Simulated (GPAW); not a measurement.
Input of a GPAW 26.7.0 run:

The input run.py:

```python
from ase.calculators.mixing import SumCalculator
from ase.filters import FrechetCellFilter
from ase.io import read, write
from ase.optimize import BFGS
from dftd3.ase import DFTD3
from gpaw import GPAW, PW

atoms = read('POSCAR')

calc = GPAW(mode=PW(800),
            xc='MGGA_X_RSCAN+MGGA_C_RSCAN',
            kpts={'size': (6, 6, 2), 'gamma': True},
            occupations={'name': 'fermi-dirac', 'width': 0.05},
            nbands=32,
            convergence={'density': 1e-05, 'energy': 1e-05},
            maxiter=150,
            txt='gpaw.txt')
atoms.calc = SumCalculator([calc, DFTD3(method='rscan', damping='d3bj')])
opt = BFGS(FrechetCellFilter(atoms), trajectory='relax.traj', logfile='-')
done = opt.run(fmax=0.02, steps=60)
calc.write('gs.gpw')
write('result.traj', atoms)
print('Converged:', done)
print('Cell:', atoms.cell.cellpar().round(4))
print('Volume:', round(atoms.get_volume(), 4))
print(atoms.get_scaled_positions().round(5))
```

Contents of POSCAR:

```
SiC
1.0
    3.0756941497      0.0000000000      0.0000000000
   -1.5378470748      2.6636292679      0.0000000000
    0.0000000000      0.0000000000     10.0706464800
Si C
4 4
Direct
    0.0000000000      0.0000000000      0.1878943800
    0.0000000000      0.0000000000      0.6878943800
    0.3333333333      0.6666666667      0.4378419800
    0.6666666667      0.3333333333      0.9378419800
    0.0000000000      0.0000000000      0.0004600500
    0.0000000000      0.0000000000      0.5004600500
    0.3333333333      0.6666666667      0.2498025900
    0.6666666667      0.3333333333      0.7498025900
```

Potentials or basis: GPAW PAW data sets (gpaw-data 1.2.1), pw.

The run is started by

```bash
$ OMP_NUM_THREADS=1 python run.py
```

(1) What does it give for the relaxed cell?

(2) What does it give for the relaxed volume?

(3) Estimate the space group after relaxing (to 0.05 Å).

(4) What does it give for the dispersion energy per atom?

## Answers

(1) a = 3.066 Å, b = 3.066 Å, c = 10.036 Å, α = 90.00°, β = 90.00°, γ = 120.00°.

(2) 10.21 Å³/atom.

(3) P6_3mc (No. 186).

(4) -0.170 eV.

Caveat: the k mesh is coarse; the real-space grid changes only in steps as the cell moves; the PAW data sets were made with another functional, which shifts forces and pressure a little.

Time and hardware: the rSCAN+D3(BJ) cell relaxation behind this (8 atoms in its input) took 7.9 min of wall time on one thread of Arm Neoverse V1. The host was shared, so the time is rough.
